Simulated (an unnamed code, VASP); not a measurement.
## Two plane-wave programs on GaAs

Contents of INCAR:

```
PREC = Accurate
ENCUT = 520
EDIFF = 1E-6
ISMEAR = 0
SIGMA = 0.05
LREAL = False
LASPH = True
NELM = 100
ALGO = Fast
ISIF = 2
LWAVE = False
LCHARG = True
LELF = True
LVHAR = True
NBANDS = 26
```

KPOINTS

```
Automatic mesh
0
Gamma
  12 12 6
```

POSCAR

```
GaAs
1.0
    3.7753007896      0.0000000000      0.0000000000
   -1.8876503948      3.2695063907      0.0000000000
    0.0000000000      0.0000000000      6.8188622888
Ga As
2 2
Direct
    0.3333333300      0.6666666700      1.0379427783
    0.6666666700      0.3333333300      0.5379427783
    0.3333333300      0.6666666700      0.3360572217
    0.6666666700      0.3333333300      0.8360572217
```

Input for the unnamed code:

```yaml
crystal:
  lattice:
    - [3.7753007896, 0.0, 0.0]
    - [-1.8876503948, 3.2695063907, 0.0]
    - [0.0, 0.0, 6.8188622888]
  atoms:
    - { symbol: Ga, position: [0.33333333, 0.66666667, 1.0379427783] }
    - { symbol: Ga, position: [0.66666667, 0.33333333, 0.5379427783] }
    - { symbol: As, position: [0.33333333, 0.66666667, 0.3360572217] }
    - { symbol: As, position: [0.66666667, 0.33333333, 0.8360572217] }
basis:
  ecutwfc: 420
kpoints:
  mp_grid: { grid: [12, 12, 6] }
hamiltonian:
  xc: lda
scf:
  occupations: { method: gaussian, width: 0.05 }
output:
  forces: true
  stress: true
  eigenvalues: true
```

Alike in both runs: task single point; functional LDA; k mesh 12 × 12 × 6; occupations gaussian, width 0.05 eV; no spin polarisation.

|  | VASP | unnamed code |
| --- | --- | --- |
| version | VASP 6.6.1 | unnamed code |
| potentials or method | VASP PAW LDA potentials, release 64 (Ga_d, As) | scalar-relativistic, plane waves, PAW |
| plane-wave cutoff (eV) | 520 | 420 |
| valence electrons in the cell | 36 | 56 |

```tsv
	VASP	unnamed code	unnamed code less VASP
gap on the k mesh at the Fermi level (eV)	none	none	-
pressure (GPa)	10.0	9.7	-0.36
largest component of the traceless stress (GPa)	19.87	19.41	-0.457
rms of the force components (eV/Å)	4.219	4.170	-0.0486
```

Atom by atom the forces differ by 0.049 eV/Å (rms over components). A gap of «none» marks a metal or a gap that the smearing closes. The two sets of potentials don't hold the same shells in valence.

Caveats: forces of over 1 eV/Å show positions far from the minimum, so gaps and moduli don't describe the material at rest.

How long it took:

|  | unnamed code | VASP |
| --- | --- | --- |
| wall time | 18 s | not given |
| run on | 1 thread | 1 core |
| processor | not recorded | Intel Xeon Platinum 8488C (Sapphire Rapids) |
| launch command | `dft run input.yaml --threads 1 --pin off --max-ram 1331MiB --backend cpu --events-out ev --progress --plain --runs-dir out` | `mpirun -np 1 vasp_std > vasp.out` |

Each time is that of a single run on a shared host, so it is rough. A time includes anything else that the run computed. The unnamed code was a development build. These times show the scale of the cost.
